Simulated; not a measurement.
# YAu: pressure and energy less free atoms against volume scale

All results are calculated. Periodic Kohn-Sham DFT of a crystal at fixed atoms, scaled to volume_scale times the given cell; pressure positive in compression, energy less spherical unpolarised free atoms, largest_vzz the field gradient of largest size among the nuclei.

The cell before it is scaled or strained (space group Pm-3m, No. 221):
```
YAu
1.0
      3.5590     0.0000     0.0000
      0.0000     3.5590     0.0000
      0.0000     0.0000     3.5590
Y Au
1 1
Direct
  0.50000 0.50000 0.50000
  0.00000 0.00000 0.00000
```

Settings of every row: method all-electron LAPW; functional LDA; relativity scalar; k mesh 10x10x10; filling fermi-dirac; smearing width 0.05 eV; basis error target 1 meV/atom; nucleus gaussian.

Atom start moment: 0 on all atoms.

Limits: no spin-orbit coupling on heavy atoms.

| row | volume scale | V (Å³/atom) | pressure (GPa) | energy less free atoms (eV/atom) |
| --- | --- | --- | --- | --- |
| 1 | 0.94 | 21.188 | 2.924 | -5.6887 |
| 2 | 0.96 | 21.638 | ? | ? |
| 3 | 0.98 | 22.089 | -1.55 | -5.6921 |
| 4 | 0.99 | 22.315 | -2.522 | -5.6892 |
| 5 | 1 | 22.54 | -3.441 | -5.685 |
| 6 | 1.01 | 22.765 | -4.31 | -5.6796 |
| 7 | 1.02 | 22.991 | -5.131 | -5.6729 |
| 8 | 1.04 | 23.442 | -6.639 | -5.6563 |
| 9 | 1.06 | 23.892 | -7.983 | -5.6357 |

Question: what pressure and energy less free atoms should row 2 give?

Worked fit of pressure. Take u = (V_r/V)^(2/3) − 1 with V_r = 22.652 Å³ an atom, which is twice the finite (Eulerian) strain; such expansions in the strain, on which the Birch-Murnaghan equation of state is built, carry the rest volume and the bulk modulus. The shown rows have u = 0.04555, 0.01692, 0.01004, 0.00331, -0.00331, -0.00985, -0.02259, -0.03491. Least squares give pressure = −3.8789 + 130.979 × u + 392.7 × u² + 233 × u³ GPa; a parabola predicts inner rows, each left out in turn, worse (root mean square 0.0038 against 0.0019 GPa). The rows lie off it by 0.000, -0.001, 0.002, 0.000, -0.002, 0.000, 0.001, 0.000. The pressure vanishes at u = 0.0273, or V = 21.75 Å³ an atom, and there the bulk modulus at fixed shape and fractions is B = −V dP/dV = (2/3)(1 + u) dP/du = 105 GPa. The withheld row has u = 0.031, so the fit gives −3.8789 + 130.979 × (0.031) + 392.7 × (0.031)² + 233 × (0.031)³ = 0.566 GPa.

The calculation gave 0.563 GPa. The fit lies 0.003 GPa (0.028 % of the column's range) above it; its largest miss of a shown row is 0.002 GPa.

Worked fit of energy less free atoms. Take u = (V_r/V)^(2/3) − 1 with V_r = 22.652 Å³ an atom, which is twice the finite (Eulerian) strain; such expansions in the strain, on which the Birch-Murnaghan equation of state is built, carry the rest volume and the bulk modulus. The shown rows have u = 0.04555, 0.01692, 0.01004, 0.00331, -0.00331, -0.00985, -0.02259, -0.03491. Least squares give energy less free atoms = −5.68246 − 0.8226 × u + 14.91 × u² + 3.1 × u³ eV/atom; a parabola predicts inner rows, each left out in turn, worse (root mean square 4.9e-05 against 2.1e-05 eV/atom). All shown rows lie on it to the printed digit. Its lowest point lies at u = 0.0274, or V = 21.75 Å³ an atom, and the curvature there gives the bulk modulus at fixed shape and fractions, B = (4/9)(1 + u)² E″(u)/V = 105 GPa. The withheld row has u = 0.031, so the fit gives −5.68246 − 0.8226 × (0.031) + 14.91 × (0.031)² + 3.1 × (0.031)³ = -5.6935 eV/atom.

The calculation gave -5.6935 eV/atom. The fit meets it to the printed digit.

Run times: 9 timed runs behind this (inputs of 2 atoms) needed 21 to 37 s of wall time each (median 22 s), on one thread of Arm Neoverse V2. Launch command: `dft run input.yaml --threads 1 --pin off --max-ram 3072MiB --backend cpu --events-out ev --progress --plain --runs-dir out`. The hosts were shared, and the program was a development build.
